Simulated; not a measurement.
**Ionic part of the dielectric constant of TlCl at 5 GPa, mode by mode**

All numbers below come from DFT PBEsol, scalar-relativistic, plane waves, PAW. Cutoff 420 eV, 8×8×8 k-points (Γ-centred), fixed occupations. No spin polarisation. Phonons by linear response, acoustic sum rule imposed.

Symmetry: Fm-3m, No. 225, cubic system. Conventional cell: a = 6.028 Å, b = 6.028 Å, c = 6.028 Å, α = 90.00°, β = 90.00°, γ = 90.00°. Tl (site symmetry m-3m) has 6 Cl at 3.01 Å as nearest neighbours. Cl (site symmetry m-3m) has 6 Tl at 3.01 Å as nearest neighbours.

Spin–orbit coupling is left out, which matters for heavy elements. Other phases may be more stable at this pressure.

The primitive cell has V = 54.77 Å³ and ε∞,yy = 5.792. Each polar mode adds Δε = (4.92064×10⁷/V)·S/ν² along y, with S its oscillator strength in e²/amu, ν in cm⁻¹ and V in Å³.

Problem. From these modes, find each Δε and ε0,yy.
```
ν (cm⁻¹) S_yy (e²/amu)
   121.3         0.1325
```

Solution.
| ν (cm⁻¹) | Δε |
| --- | --- |
| 121.3 | 8.09 |

The sum is 8.093, so ε0,yy = 13.88; the run's tensor has 13.88.

Problem. Where do the longitudinal modes lie for a wave vector along y?

Solution. At 188 cm⁻¹. The Lyddane–Sachs–Teller product Π(ν_LO/ν_TO)² = 2.40 matches ε0/ε∞ = 2.40.

This rock-salt form isn't the usual stable structure of the compound at low pressure.

Time and hardware: the PBEsol phonon run behind this took 31 s on one thread (processor not recorded). The program was a development build.
